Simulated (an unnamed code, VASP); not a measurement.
# CdO (Monteponite): VASP beside the unnamed code

```
CELL_PARAMETERS angstrom
0.00000 2.34950 2.34950
2.34950 0.00000 2.34950
2.34950 2.34950 0.00000
ATOMIC_POSITIONS crystal
Cd 0.00000 0.00000 0.00000
O 0.50000 0.50000 0.50000
```

Alike in both runs: task single point; functional PBE; k mesh 10 × 10 × 10; occupations gaussian, width 0.027 eV; no spin polarisation.

```csv
,VASP,unnamed code
version,VASP 6.6.1,unnamed code
potentials or method,"VASP PAW PBE potentials, release 64 (Cd, O)",unnamed-code PAW
plane-wave cutoff (eV),520,420
valence electrons in the cell,18,26
```

|  | VASP | unnamed code | unnamed code less VASP |
| --- | --- | --- | --- |
| gap on the k mesh at the Fermi level (eV) | none | none | - |
| pressure (GPa) | 7.6 | 6.1 | -1.53 |

A gap of «none» marks a metal or a gap that the smearing closes. The two sets of potentials don't hold the same shells in valence.

Caveats: this crystal is a semiconductor, whose small gap the functional closes, so the metal is an error of the method; the pressure holds a Pulay correction of +0.5 GPa for the finite cutoff (unnamed code).

Time and hardware:

- unnamed code: 0.98 s of wall time on 2 threads of an Arm Neoverse V1, started by `dft run input.yaml --threads 2 --pin off --max-ram 5632MiB --backend cpu --events-out ev --progress --plain --runs-dir out`.

Each run was timed once on a host shared with other jobs, which can slow it. A run may also have computed things that aren't shown. The unnamed code was a development build.
